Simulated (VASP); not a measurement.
Crystal: InRh.

```
In Rh
1.0
     3.19600    0.00000    0.00000
     0.00000    3.19600    0.00000
     0.00000    0.00000    3.19600
In Rh
1 1
Direct
  0.50000 0.50000 0.50000
  0.00000 0.00000 0.00000
```

| Property | Result |
| --- | --- |
| Program | VASP 6.6.1 |
| Task | relaxation of cell and atoms |
| Functional | PBE |
| Potentials or basis | VASP PAW PBE potentials, release 64 (In_d, Rh_pv) |
| Cutoff | 600 eV |
| k mesh | 14 × 14 × 14 |
| Occupations | gaussian, width 0.1 eV |
| Spin | no spin polarisation |

At the start: pressure 6.5 GPa; volume 16.32 Å³/atom.

Question: Where does the relaxation end?

Answer: Over 6 steps the energy falls by 12.6 meV/atom and the volume is 16.97 Å³/atom (+3.9 %); space group Pm-3m (No. 221, to 0.05 Å).

The path:
```tsv
step	energy change (eV)	largest force (eV/Å)	pressure (GPa)	volume (Å³)
1	0.0000	0.0000	6.47	32.65
2	0.0207	0.0000	-7.21	35.86
3	-0.0252	0.0000	-0.05	33.96
4	-0.0252	0.0000	0.07	33.93
5	-0.0252	0.0000	0.06	33.93
6	-0.0252	0.0000	0.01	33.93
```

Final structure:
```
In Rh
1.0
     3.23741    0.00000    0.00000
     0.00000    3.23741    0.00000
     0.00000    0.00000    3.23741
In Rh
1 1
Cartesian
  1.6187 1.6187 1.6187
  0.0000 0.0000 3.2374
```

Time and hardware: the PBE cell relaxation behind this (2 atoms in its input) took 3 min (wall time) on one MPI rank of Intel Xeon Platinum 8259CL (Skylake/Cascade Lake). Launch command: `mpirun -np 1 vasp_std > vasp.out`. The host was shared, so the time is rough.
